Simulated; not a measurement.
# VO2: field gradients as cell or settings change

Aim: follow the field gradients at the nuclei of VO2 through further changes. The cell is an entry of the Crystallography Open Database (COD). Planned: ions relaxed at fixed cell; functional r2SCAN at the relaxed positions; a check of hubbard; a check of n_extra_bands with method with hubbard.

Computed with an electronic-structure code (DFT, PBE, plane-wave PAW, default files, scalar-relativistic, as far as a step names no other, unless a step's input says otherwise).

**1. The system as given**

Symmetry: C2/m, No. 12, monoclinic system. Conventional cell: a = 12.030 Å, b = 3.693 Å, c = 6.420 Å, α = 90.00°, β = 106.10°, γ = 90.00°. Around V (site symmetry m) lie 6 O at 1.66 to 2.18 Å. V (site symmetry m) is surrounded by 6 O at 1.83 to 2.15 Å. Around O (site symmetry m) lie 3 V at 1.92 to 1.97 Å. Around O (site symmetry m) lie 2 V at 1.66 to 1.91 Å. O (site symmetry m) is surrounded by 3 V at 1.83 to 1.96 Å. Around O (site symmetry m) lie 4 V at 1.97 to 2.18 Å.

Coordinates:

```
V O
1.0
     6.01500   -1.84650    0.00000
     6.01500    1.84650    0.00000
    -1.78036    0.00000    6.16820
V O
4 8
Direct
  0.80500 0.80500 0.72500
  0.19500 0.19500 0.27500
  0.90200 0.90200 0.30000
  0.09800 0.09800 0.70000
  0.64200 0.64200 0.72900
  0.35800 0.35800 0.27100
  0.86300 0.86300 0.99100
  0.13700 0.13700 0.00900
  0.93400 0.93400 0.59500
  0.06600 0.06600 0.40500
  0.73800 0.73800 0.37300
  0.26200 0.26200 0.62700
```

The earlier run gave: no gap over 0.1 eV on the mesh, largest force 3.109 eV/Å, pressure 4.1 GPa, net moment 4.00 μB.

Site by site (atoms counted from 1):

| site | atoms | first shell | V_zz (10²¹ V/m²) | η | C_Q (MHz) | m (μB) | B_c (T) |
| --- | --- | --- | --- | --- | --- | --- | --- |
| V1 | 1, 2 | 5 O at 1.66–1.97 Å; also 1 O at 2.18 Å | -3.31 | 0.38 | 4.17 (⁵¹V) | 0.62 | -5.1 |
| V3 | 3, 4 | 6 O at 1.83–2.15 Å | -5.49 | 0.62 | 6.90 (⁵¹V) | 0.92 | -5.7 |
| O5 | 5, 6 | 3 V at 1.92–1.97 Å | -4.68 | 0.49 | 2.89 (¹⁷O) | -0.04 | -0.4 |
| O7 | 7, 8 | 2 V at 1.66–1.91 Å, angle 170° | 0.74 | 0.58 | -0.459 (¹⁷O) | -0.07 | -1.2 |
| O9 | 9, 10 | 3 V at 1.83–1.96 Å | 1.36 | 0.52 | -0.838 (¹⁷O) | -0.06 | -1.3 |
| O11 | 11, 12 | 4 V at 1.97–2.18 Å | 2.93 | 0.66 | -1.81 (¹⁷O) | -0.02 | -0.3 |

C_Q = eQV_zz/h, which is 24.18 MHz for Q = 1 b and V_zz = 10²¹ V/m²; η = (V_xx − V_yy)/V_zz. Q values from Pyykkö, Mol. Phys. 116, 1328 (2018).

B_c = (2μ₀/3) μB (ρ↑ − ρ↓) at the nucleus, 7.77 T per e/Å³, positive along the run's up direction; orbital and dipolar fields are not in it. One atom of each site is listed; partners with reversed moments have reversed fields.

**2. Ions relaxed at fixed cell**

Contents of input.yaml:

```yaml
crystal:
  lattice:
    - [6.015, -1.8465, 0.0]
    - [6.015, 1.8465, 0.0]
    - [-1.7803600742, 0.0, 6.1682021697]
  atoms:
    - { symbol: V, position: [0.805, 0.805, 0.725], spin: 1.0 }
    - { symbol: V, position: [0.195, 0.195, 0.275], spin: 1.0 }
    - { symbol: V, position: [0.902, 0.902, 0.3], spin: 1.0 }
    - { symbol: V, position: [0.098, 0.098, 0.7], spin: 1.0 }
    - { symbol: O, position: [0.642, 0.642, 0.729] }
    - { symbol: O, position: [0.358, 0.358, 0.271] }
    - { symbol: O, position: [0.863, 0.863, 0.991] }
    - { symbol: O, position: [0.137, 0.137, 0.009] }
    - { symbol: O, position: [0.934, 0.934, 0.595] }
    - { symbol: O, position: [0.066, 0.066, 0.405] }
    - { symbol: O, position: [0.738, 0.738, 0.373] }
    - { symbol: O, position: [0.262, 0.262, 0.627] }
magnetization:
  spin_polarized: true
kpoints:
  mp_grid: { grid: [10, 10, 6] }
scf:
  occupations: { method: fermi_dirac, width: 0.05 }
hamiltonian:
  xc: pbe
  pseudopotentials: { kind: paw }
output:
  forces: true
  stress: true
  populations: true
  efg:
    quadrupole_moments_barn: { V: -0.052, O: -0.02558 }
    contact_densities: true
relax:
  f_tol: 0.02
  max_steps: 60
```

The run is started by

```console
> dft run input.yaml --threads 4 --pin off --max-ram 8192MiB --backend cpu --events-out ev --progress --plain --runs-dir out
```

The program printed:

```text
[... 1 line left out ...]
Warning: RAYON_NUM_THREADS=4 ignored (pool sized by the plan → 4); use --threads N
Engine: dft, x86_64-unknown-linux-gnu
Pseudopotentials: kind: paw
Pseudopotential: V, paw, valence charge 13, recommended cutoff 420 eV (normal), V.paw
Pseudopotential: O, paw, valence charge 6, recommended cutoff 420 eV (normal), O.paw
Functional definition: PBE
  parameter kappa = 0.804
  parameter beta = 0.06672455060314922
  exchange = pbe_x(kappa = kappa, mu = beta*pi^2/3)
  correlation = pbe_c(beta = beta)
Crystal: 12 atoms, lattice volume = 137.017 Å³
Basis set: ecut = 420 eV, 2677 PW (Γ), exchange–correlation on 90×90×90 points (8 copies of the dense FFT grid, shifted against one another)
Bands: 64, of which v1, the nominal top of the filled ones, is band 50 counted from 1 (49 counted from 0)
Symmetry: 4 space group operations
Space group: C2/m (ITA 12), of the structure as read, at distance tolerance 5.2e-5 Å
Magnetic group: BNS 12.58 (UNI 65), of the structure as read, at distance tolerance 5.2e-5 Å
k-points: 172 of 600
Non-local potential: V, projectors of the file, l = 0: 3, l = 1: 2, l = 2: 3, l = 3: 1
Non-local potential: O, projectors of the file, l = 0: 2, l = 1: 2, l = 2: 1
PAW form: soft (Blöchl's): semilocal exchange-correlation on the pseudo side does not see the compensation charge
PAW one-centre angular grid: V, 590 points (default); XC on 64 Gauss nodes
PAW one-centre angular grid: O, 110 points (default); XC on 64 Gauss nodes
Initial density: superposition of atomic densities (chi_scale 0.1, normalization cell, long waves kept (reshape's long-wave potential 0.04 eV rms))
Starting moments: Σ|m| = 4 μB on 4 of 12 sites
Initial wavefunctions: pseudopotential atomic-orbital guess
Functional: x = pbe(κ = 0.804, μ = 0.2195149727645171), c = pbe(β = 0.06672455060314922)
SCF iter   1: F=—  HF=-16197.732892 eV  |F-HF|=—  |Δ(HF+E_count)|=         —  Δρ=3.55e-2 (↑3.55e-2 ↓3.26e-2)  dr2=5.20e0  dr2_m=3.95e-1  M=3.991 μB ∫|m|=4.467 μB  β_m=0.30  ethr=3.10e-3  ⟨swp⟩=5.7  Hψ=74847  notcnv=0  defer=5
Mixer restart at iter 1: flushing history
preconditioner: auto → Kerker (q_TF=auto, 2.589 Å⁻¹)  [metal: Δε(μ)=0.001 eV  Ē_g=10.010 eV  σ=0.050 eV  W_gap=0.00  n_scr=40 (ndim 8)  ℏωp=26.2 eV  f_vac=0.055  D(μ)=6.05/eV (n_scr^D=58)]
spin=Collinear: Kerker preconditioning applied to the charge; magnetization (m = ρ↑ − ρ↓) channel mixes plain (no charge-response kernel on spin).
SCF iter   2: F=—  HF=-16196.585732 eV  |F-HF|=—  |Δ(HF+E_count)|=    1.15e0  Δρ=2.77e-2 (↑2.77e-2 ↓2.22e-2)  dr2=3.23e0  dr2_m=2.23e-1  M=3.998 μB ∫|m|=4.578 μB  β_m=0.60  ethr=3.10e-3  ⟨swp⟩=2.0  Hψ=28895  notcnv=0  defer=587
SCF iter   3: F=—  HF=-16197.026274 eV  |F-HF|=—  |Δ(HF+E_count)|=   4.41e-1  Δρ=9.46e-3 (↑9.36e-3 ↓9.46e-3)  dr2=1.00e0  dr2_m=1.46e-2  M=4.000 μB ∫|m|=4.793 μB  β_m=0.67  ethr=3.10e-3  ⟨swp⟩=2.1  Hψ=34835  notcnv=0  defer=587
SCF iter   4: F=—  HF=-16196.725360 eV  |F-HF|=—  |Δ(HF+E_count)|=   3.01e-1  Δρ=4.77e-3 (↑4.77e-3 ↓4.34e-3)  dr2=3.12e-1  dr2_m=1.91e-3  M=4.000 μB ∫|m|=4.929 μB  β_m=0.84  ethr=1.00e-3  ⟨swp⟩=2.9  Hψ=39101  notcnv=0  defer=612
SCF iter   5: F=—  HF=-16196.752473 eV  |F-HF|=—  |Δ(HF+E_count)|=   2.71e-2  Δρ=4.31e-3 (↑4.31e-3 ↓3.14e-3)  dr2=9.81e-2  dr2_m=1.02e-3  M=4.000 μB ∫|m|=4.942 μB  β_m=0.92  ethr=3.12e-4  ⟨swp⟩=2.1  Hψ=33904  notcnv=0  defer=645
SCF iter   6: F=—  HF=-16196.764530 eV  |F-HF|=—  |Δ(HF+E_count)|=         —  Δρ=1.97e-3 (↑1.83e-3 ↓1.97e-3)  dr2=3.29e-2  dr2_m=1.04e-4  M=4.000 μB ∫|m|=4.921 μB  β_m=0.92  ethr=9.81e-5  ⟨swp⟩=2.0  Hψ=36918  notcnv=0  defer=645
Mixer restart at iter 6: flushing history
SCF iter   7: F=—  HF=-16196.773737 eV  |F-HF|=—  |Δ(HF+E_count)|=   9.21e-3  Δρ=1.30e-3 (↑1.30e-3 ↓1.03e-3)  dr2=1.66e-2  dr2_m=1.65e-4  M=4.000 μB ∫|m|=4.920 μB  β_m=0.92  ethr=3.29e-5  ⟨swp⟩=2.0  Hψ=38190  notcnv=0  defer=662
SCF iter   8: F=—  HF=-16196.776352 eV  |F-HF|=—  |Δ(HF+E_count)|=   2.62e-3  Δρ=7.77e-4 (↑7.77e-4 ↓5.78e-4)  dr2=8.94e-3  dr2_m=7.94e-5  M=4.000 μB ∫|m|=4.916 μB  β_m=0.96  ethr=1.66e-5  ⟨swp⟩=2.0  Hψ=35321  notcnv=0  defer=689
SCF iter   9: F=—  HF=-16196.778899 eV  |F-HF|=—  |Δ(HF+E_count)|=   2.55e-3  Δρ=5.87e-4 (↑5.87e-4 ↓3.15e-4)  dr2=1.91e-3  dr2_m=6.17e-5  M=4.000 μB ∫|m|=4.911 μB  β_m=0.88  ethr=8.94e-6  ⟨swp⟩=2.0  Hψ=34702  notcnv=0  defer=664
SCF iter  10: F=—  HF=-16196.779535 eV  |F-HF|=—  |Δ(HF+E_count)|=   6.36e-4  Δρ=3.67e-4 (↑3.67e-4 ↓1.43e-4)  dr2=4.87e-4  dr2_m=2.99e-5  M=4.000 μB ∫|m|=4.909 μB  β_m=0.94  ethr=1.91e-6  ⟨swp⟩=2.0  Hψ=36435  notcnv=0  defer=673
SCF iter  11: F=—  HF=-16196.779535 eV  |F-HF|=—  |Δ(HF+E_count)|=   6.92e-8  Δρ=1.74e-4 (↑1.74e-4 ↓6.91e-5)  dr2=6.14e-5  dr2_m=9.36e-6  M=4.000 μB ∫|m|=4.910 μB  β_m=0.97  ethr=4.87e-7  ⟨swp⟩=2.0  Hψ=30635  notcnv=0  defer=668
SCF iter  12: F=—  HF=-16196.779570 eV  |F-HF|=—  |Δ(HF+E_count)|=   3.45e-5  Δρ=1.16e-4 (↑1.16e-4 ↓3.11e-5)  dr2=2.93e-5  dr2_m=3.62e-6  M=4.000 μB ∫|m|=4.910 μB  β_m=0.99  ethr=6.14e-8  ⟨swp⟩=2.0  Hψ=29301  notcnv=0  defer=666
SCF iter  13: F=—  HF=-16196.779574 eV  |F-HF|=—  |Δ(HF+E_count)|=   4.00e-6  Δρ=5.04e-5 (↑5.04e-5 ↓1.35e-5)  dr2=6.08e-6  dr2_m=7.06e-7  M=4.000 μB ∫|m|=4.910 μB  β_m=0.99  ethr=2.93e-8  ⟨swp⟩=2.5  Hψ=38604  notcnv=0  defer=667
SCF iter  14: F=—  HF=-16196.779575 eV  |F-HF|=—  |Δ(HF+E_count)|=   1.04e-6  Δρ=6.60e-5 (↑6.60e-5 ↓1.33e-5)  dr2=1.25e-5  dr2_m=9.87e-7  M=4.000 μB ∫|m|=4.910 μB  β_m=1.00  ethr=6.08e-9  ⟨swp⟩=2.7  Hψ=30473  notcnv=0  defer=667
SCF iter  15: F=-16196.779573 eV  HF=-16196.779575 eV  |F-HF|=1.55e-6  |Δ(HF+E_count)|=   4.38e-7  Δρ=2.59e-5 (↑2.59e-5 ↓5.00e-6)  dr2=1.76e-6  dr2_m=1.65e-7  M=4.000 μB ∫|m|=4.910 μB  ethr=6.08e-9  ⟨swp⟩=1.9  Hψ=57217  notcnv=0
SCF 1 converged in 15 iterations: F = -16196.779573 eV  dr2 = 1.76e-6
relax step   1: F+E_penalty+E_count = -16196.77957296 eV  Δ(F+E_penalty+E_count) = +0.000e0 eV  max|allowed force component| = 3.128e0 eV/Å  Δτ_max = 0.0000 Å  (15 SCF iters, dr2 threshold 1.00e-5 eV, accepted)
[... 17 lines left out ...]
relax step   2: F+E_penalty+E_count = -16197.42557495 eV  Δ(F+E_penalty+E_count) = -6.460e-1 eV  max|allowed force component| = 1.800e0 eV/Å  Δτ_max = 0.0760 Å  (10 SCF iters, dr2 threshold 1.00e-4 eV, accepted)
[... 27 lines left out ...]
relax step   4: F+E_penalty+E_count = -16197.79990406 eV  Δ(F+E_penalty+E_count) = -2.356e-1 eV  max|allowed force component| = 3.613e-1 eV/Å  Δτ_max = 0.0503 Å  (9 SCF iters, dr2 threshold 1.00e-4 eV, accepted)
[... 33 lines left out ...]
relax step   6: F+E_penalty+E_count = -16197.83802777 eV  Δ(F+E_penalty+E_count) = -3.812e-2 eV  max|allowed force component| = 1.018e-1 eV/Å  Δτ_max = 0.0666 Å  (13 SCF iters, accepted)
[... 30 lines left out ...]
relax step   8: F+E_penalty+E_count = -16197.83995141 eV  Δ(F+E_penalty+E_count) = -2.583e-4 eV  max|allowed force component| = 9.620e-3 eV/Å  Δτ_max = 0.0031 Å  (11 SCF iters, accepted)
NSCF: frozen V_eff on 172 k-points
[... 1 line left out ...]
SCF converged after 11 iterations
Magnetization: 4.0000 μB (52.0000 up, 48.0000 down)
Absolute magnetization: 4.9576 μB (∫|ρ↑−ρ↓|, with the PAW one-centre terms)
Spin contamination: 0.0730 ħ² per cell (⟨S²⟩ above its minimum at these occupations)
Per-site moments (μB) at R_I (Å): [(0.652128412791154, 0.6966199487991157), (0.6521284127911536, 0.6966199487991153), (0.9118174986222136, 0.7574699974903897), (0.9118174986222142, 0.7574699974903903), (-0.049273466105892005, 0.7814783640728832), (-0.04927346610589177, 0.7814783640728832), (-0.09212330346906665, 0.6966199487991157), (-0.09212330346906669, 0.6966199487991153), (-0.04878228242051885, 0.7574699974903903), (-0.04878228242051911, 0.7574699974903897), (-0.01601430666623815, 0.7911790187404805), (-0.01601430666623773, 0.7911790187404801)]
Free energy (F): -16197.839951 eV
Harris-Foulkes:  -16197.839951 eV  (|F-HF|=7.20e-8)
Internal energy: -16197.797990 eV  (E = F + TS)
E sigma→0 (E₀):  -16197.818971 eV
Entropy (-TS):   -0.041961 eV (-3.497 meV/atom)
Fermi energy:    9.019794 eV
--- Per-component energies (eV) ---
  E_band       = -1102.598908
  E_kinetic    = 2738.117294
  E_local      = -9110.124131  (includes V_loc(G=0)·N_el)
  E_nonlocal   = 187.337501
  E_hartree    = 3775.907941
  E_xc         = -1109.067360
  E_vxc        = -1410.541028  (∫ρ·V_xc dr)
  E_paw        = -5705.489081  (= ΣΔE_a)
  E_vpaw       = -1059.225552  (= ΣTr[D̂ρ^β])
  E_aug_tail   = 0.020550  (compensation charges beyond the density's cutoff)
  E_ewald      = -6974.500704
  E_smearing   = -0.041961  (= −TS)
  E_closure    = 0.000000  (closes the sum)
  Σ components = -16197.839951   (vs F -16197.839951, Δ=0.00e0)
--- Forces (eV/Å), atoms counted from 1 ---
  atom   1  V     -0.00505538     0.00000000    -0.00889257
  atom   2  V      0.00505538     0.00000000     0.00889257
  atom   3  V      0.00343006     0.00000000     0.00961990
  atom   4  V     -0.00343006     0.00000000    -0.00961990
  atom   5  O     -0.00379696     0.00000000     0.00527474
  atom   6  O      0.00379696     0.00000000    -0.00527474
  atom   7  O     -0.00043288     0.00000000     0.00243357
  atom   8  O      0.00043288     0.00000000    -0.00243357
  atom   9  O     -0.00217115     0.00000000     0.00650382
  atom  10  O      0.00217115     0.00000000    -0.00650382
  atom  11  O     -0.00228030     0.00000000     0.00059137
  atom  12  O      0.00228030     0.00000000    -0.00059137
  max |Σ_I F_I| component: 1.73e-18 eV/Å
--- Stress (GPa, compression-positive) ---
       -0.098655       0.000000      -0.896896
        0.000000       1.113949       0.000000
       -0.896900       0.000000      -0.068650
  P = ⅓ Tr σ = 0.3155 GPa (3.155 kbar)
--- PAW observables at the nuclei: V_zz in 10²¹ V/m², potentials from the cell's mean, atoms counted from 1 ---
  atom   1  V  V_zz =    +2.854443   η = 0.4856   by run symmetry: allowed   C_q = -3.5890 MHz
            electrostatic potential = -2688.253011 V   contact ρ = 66010.748566 e/Å³   contact ρ_s (e/Å³): all electrons -0.661685, valence +0.940956
  atom   2  V  V_zz =    +2.854443   η = 0.4856   by run symmetry: allowed   C_q = -3.5890 MHz
            electrostatic potential = -2688.253011 V   contact ρ = 66010.748566 e/Å³   contact ρ_s (e/Å³): all electrons -0.661685, valence +0.940956
  atom   3  V  V_zz =    +1.768081   η = 0.2273   by run symmetry: allowed   C_q = -2.2231 MHz
            electrostatic potential = -2688.420985 V   contact ρ = 66007.789873 e/Å³   contact ρ_s (e/Å³): all electrons -0.837707, valence +1.221801
  atom   4  V  V_zz =    +1.768081   η = 0.2273   by run symmetry: allowed   C_q = -2.2231 MHz
            electrostatic potential = -2688.420985 V   contact ρ = 66007.789873 e/Å³   contact ρ_s (e/Å³): all electrons -0.837707, valence +1.221801
  atom   5  O  V_zz =    -2.741314   η = 0.8374   by run symmetry: allowed   C_q = +1.6956 MHz
            electrostatic potential = -622.703561 V   contact ρ = 2157.624466 e/Å³   contact ρ_s (e/Å³): all electrons -0.064102, valence -0.148075
  atom   6  O  V_zz =    -2.741314   η = 0.8374   by run symmetry: allowed   C_q = +1.6956 MHz
            electrostatic potential = -622.703561 V   contact ρ = 2157.624466 e/Å³   contact ρ_s (e/Å³): all electrons -0.064102, valence -0.148075
  atom   7  O  V_zz =    -1.129447   η = 0.9872   by run symmetry: allowed   C_q = +0.6986 MHz
            electrostatic potential = -622.420706 V   contact ρ = 2159.157611 e/Å³   contact ρ_s (e/Å³): all electrons -0.195785, valence -0.359411
  atom   8  O  V_zz =    -1.129447   η = 0.9872   by run symmetry: allowed   C_q = +0.6986 MHz
            electrostatic potential = -622.420706 V   contact ρ = 2159.157611 e/Å³   contact ρ_s (e/Å³): all electrons -0.195785, valence -0.359411
  atom   9  O  V_zz =    +2.051011   η = 0.2122   by run symmetry: allowed   C_q = -1.2686 MHz
            electrostatic potential = -622.513278 V   contact ρ = 2157.626933 e/Å³   contact ρ_s (e/Å³): all electrons -0.145100, valence -0.228975
  atom  10  O  V_zz =    +2.051011   η = 0.2122   by run symmetry: allowed   C_q = -1.2686 MHz
            electrostatic potential = -622.513278 V   contact ρ = 2157.626933 e/Å³   contact ρ_s (e/Å³): all electrons -0.145100, valence -0.228975
  atom  11  O  V_zz =    +2.933037   η = 0.4804   by run symmetry: allowed   C_q = -1.8141 MHz
            electrostatic potential = -622.561035 V   contact ρ = 2157.175916 e/Å³   contact ρ_s (e/Å³): all electrons -0.014244, valence -0.043191
  atom  12  O  V_zz =    +2.933037   η = 0.4804   by run symmetry: allowed   C_q = -1.8141 MHz
            electrostatic potential = -622.561035 V   contact ρ = 2157.175916 e/Å³   contact ρ_s (e/Å³): all electrons -0.014244, valence -0.043191
--- Band table (eV; the first three rows and the last of 344) ---
[... 4 lines left out ...]
--- Relaxed structure (8 steps of the walk, 7 accepted, 0 SCFs on fresh bases) ---
  F+E_penalty+E_count = -16197.83995141 eV   max|allowed force component| = 9.620e-3 eV/Å
  atoms:
    - { symbol: V, position: [0.8039411141568586, 0.8039411141568586, 0.7220041174473358] }
    - { symbol: V, position: [0.1960588858431414, 0.1960588858431414, 0.27799588255266433] }
    - { symbol: V, position: [0.900539080902107, 0.900539080902107, 0.2973193572910744] }
    - { symbol: V, position: [0.09946091909789329, 0.09946091909789329, 0.7026806427089256] }
    - { symbol: O, position: [0.6349626456471037, 0.6349626456471037, 0.704668966915817] }
    - { symbol: O, position: [0.3650373543528966, 0.3650373543528966, 0.29533103308418296] }
    - { symbol: O, position: [0.8627947944302381, 0.8627947944302381, 0.9933525006450304] }
    - { symbol: O, position: [0.13720520556976204, 0.13720520556976204, 0.006647499354969821] }
    - { symbol: O, position: [0.9407217078981898, 0.9407217078981898, 0.6319640941179452] }
    - { symbol: O, position: [0.05927829210181029, 0.05927829210181029, 0.3680359058820549] }
    - { symbol: O, position: [0.7334699262044281, 0.7334699262044281, 0.3421015627022248] }
    - { symbol: O, position: [0.2665300737955725, 0.2665300737955725, 0.6578984372977754] }
--- Löwdin populations: 12 sites ---
  site symbol       q [e]    m [muB]
     0      V     11.6582     0.9786
     1      V     11.6582     0.9786
     2      V     11.6627     1.2686
     3      V     11.6627     1.2686
     4      O      6.6579    -0.0610
     5      O      6.6579    -0.0610
     6      O      6.4975    -0.1247
     7      O      6.4975    -0.1247
     8      O      6.6379    -0.0637
     9      O      6.6379    -0.0637
    10      O      6.7245    -0.0173
    11      O      6.7245    -0.0173
  spilling = 0.003225 (of n_electrons = 100.000000)
```

It took 2.4 min on 4 threads of AMD EPYC 9R45 (Zen 5), shared host; peak memory 2.7 GiB.

Step by step:

```csv
step,energy change (eV),largest force component (eV/Å)
1,0.0000,3.128
2,-0.6460,1.800
3,-0.7848,2.936
4,-1.0203,0.361
5 (rejected),-1.0004,0.334
6,-1.0585,0.102
7,-1.0601,0.032
8,-1.0604,0.010
```

Atom 10 and its like (O) moved farthest, 0.228 Å; the mean move was 0.105 Å.

State: no gap over 0.1 eV on the mesh, largest force 0.010 eV/Å, pressure 0.3 GPa, net moment 4.00 μB.

Beside the values of step 1 (V_zz in 10²¹ V/m²):

```csv
site,atoms,"V_zz, PBE","V_zz, PBE relaxed","η, PBE","η, PBE relaxed","m, PBE (μB)","m, PBE relaxed (μB)"
V1,"1, 2",-3.31,2.85,0.38,0.49,0.62,0.65
V3,"3, 4",-5.49,1.77,0.62,0.23,0.92,0.91
O5,"5, 6",-4.68,-2.74,0.49,0.84,-0.04,-0.05
O7,"7, 8",0.74,-1.13,0.58,0.99,-0.07,-0.09
O9,"9, 10",1.36,2.05,0.52,0.21,-0.06,-0.05
O11,"11, 12",2.93,2.93,0.66,0.48,-0.02,-0.02
```

Like atoms gathered into sites:

| site | atoms | first shell | V_zz (10²¹ V/m²) | η | C_Q (MHz) | m (μB) | B_c (T) |
| --- | --- | --- | --- | --- | --- | --- | --- |
| V1 | 1, 2 | 5 O at 1.69–2.00 Å | 2.85 | 0.49 | -3.59 (⁵¹V) | 0.65 | -5.1 |
| V3 | 3, 4 | 6 O at 1.84–2.11 Å | 1.77 | 0.23 | -2.22 (⁵¹V) | 0.91 | -6.5 |
| O5 | 5, 6 | 3 V at 1.89–2.00 Å | -2.74 | 0.84 | 1.70 (¹⁷O) | -0.05 | -0.5 |
| O7 | 7, 8 | 2 V at 1.69–1.88 Å, angle 170° | -1.13 | 0.99 | 0.699 (¹⁷O) | -0.09 | -1.5 |
| O9 | 9, 10 | 3 V at 1.84–2.07 Å | 2.05 | 0.21 | -1.27 (¹⁷O) | -0.05 | -1.1 |
| O11 | 11, 12 | 4 V at 1.92–2.35 Å | 2.93 | 0.48 | -1.81 (¹⁷O) | -0.02 | -0.1 |

Direction of the V_zz axis (Cartesian unit vector):

```csv
site,atom,x,y,z
V1,1,0.27,0.00,0.96
V3,3,0.94,0.00,-0.34
O5,5,0.03,0.00,1.00
O9,9,0.99,0.00,-0.13
O11,11,0.00,1.00,0.00
```

The sizes of the gradients above 0.15 moved by 46 % in the median, 68 % at the site that moves most (small gradients counted from 0.15; V3, -5.49 to 1.77), with a change of sign at V1, V3, O7.

[end of part 1 of 4]
